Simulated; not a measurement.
**HgS under changes of volume**

One of the cells (21.736 Å³/atom); the others are scaled copies at fixed shape and fractional positions:

```xyz
2
Lattice="0.0000 2.7908 2.7908 2.7908 0.0000 2.7908 2.7908 2.7908 0.0000" Properties=species:S:1:pos:R:3 pbc="T T T"
Hg    0.0000    0.0000    0.0000
S     2.7908    2.7908    2.7908
```

Measurements of this composition are mostly on another form, of space group No. 152.

- Program: an electronic-structure code
- Functional: LDA
- Potentials or basis: built-in PAW
- Cutoff: 420 eV (not typed: the program's choice for these potentials)
- k mesh: 8 × 8 × 8
- Occupations: fermi-dirac, width 0.05 eV
- Spin: no spin polarisation

```csv
volume (Å³/atom),energy over the lowest point (meV/atom),pressure (GPa)
20.431,0.00,-3.2
20.866,10.87,-4.7
21.301,25.51,-6.0
21.736,?,?
22.170,64.27,-8.1
22.605,87.56,-9.0
23.040,113.00,-9.7
```

Question: What does the run at 21.736 Å³/atom give?

Answer: Energy over the lowest point 43.46 meV/atom; pressure -7.1 GPa.

Worked out: A Birch-Murnaghan fit of order 3 (a polynomial in V^(-2/3)) to the other rows has no minimum within the range. It gives 43.49 meV/atom at 21.736 Å³/atom, against the run's 43.46, and -dE/dV = -7.2 GPa, against -7.1.

Energies are extrapolated to zero smearing.

Caveats: the PAW data sets come from PBE, with cores solved anew for the run's functional, which leaves a small shift of forces and pressure.

Timing: 7 timed runs behind this (LDA single point; inputs of 2 atoms) took 0.9 to 1.4 s of wall time each (median 1.2 s), on one thread of Intel Xeon at 2.3 GHz. Launch command: `dft run input.yaml --threads 1 --pin off --max-ram 3584MiB --backend cpu --events-out ev --progress --plain --runs-dir out`. The hosts were shared, so the times are rough. The program was a development build.
